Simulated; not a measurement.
**CoSn₂: a faulty run and its cure**

Someone meant to compute CoSn₂ with PBEsol, plane waves and PAW and wrote this input. Its settings were carried over from an input for a code that works in rydberg.

```yaml
crystal:
  lattice:
    - [-3.1825, 3.1825, 2.7285]
    - [3.1825, -3.1825, 2.7285]
    - [3.1825, 3.1825, -2.7285]
  atoms:
    - { symbol: Co, position: [0.25, 0.25, 0.0] }
    - { symbol: Co, position: [0.75, 0.75, 0.0] }
    - { symbol: Sn, position: [0.658, 0.158, 0.816] }
    - { symbol: Sn, position: [0.158, 0.342, 0.5] }
    - { symbol: Sn, position: [0.342, 0.842, 0.184] }
    - { symbol: Sn, position: [0.842, 0.658, 0.5] }
basis:
  ecutwfc: 30
kpoints:
  mp_grid: { grid: [8, 8, 8] }
hamiltonian:
  xc: pbesol
scf:
  occupations: { method: gaussian, width: 0.1 }
  max_iter: 77
output:
  forces: true
  stress: true
  eigenvalues: true
```

Command:

```bash
dft run input.yaml --threads 1 --pin off --max-ram 2560MiB --backend cpu --events-out ev --progress --plain --runs-dir out
```

The program printed:

```text
Error: inconsistent input (basis.ecutwfc, kpoints): the smallest per-k basis holds n_pw = 36 plane waves (k-point 46, counted from 0 among those solved) but the deck needs at least 46 band(s) per channel, and no run solves more bands than the smallest per-k basis has plane waves; raise basis.ecutwfc until the smallest per-k basis, which caps the automatic band count, holds at least 46 plane waves
```

**Question.** Which fault does the input hold?
A. Too few SCF iterations allowed
B. A key that the program doesn't know
C. An atom left out of the cell, with fixed occupations
D. Starting moments far too small
E. A cutoff meant in rydberg typed as eV

**Answer.** E. A bare number is read in eV; 1 Ry is 13.606 eV. The cure is a cutoff in eV, here the recommended one.

The change to the input (which also takes the iteration limit of the reference run):

```diff
 basis:
-  ecutwfc: 30
+  ecutwfc: 420
 scf:
-  max_iter: 77
```

With the mended input the run converges and gives no gap, a largest force of 0.873 eV/Å.

Time of the mended run: 19 s on 1 thread of Intel(R) Xeon(R) Platinum 8488C (Sapphire Rapids), with other jobs on the host, peak memory 0.57 GiB.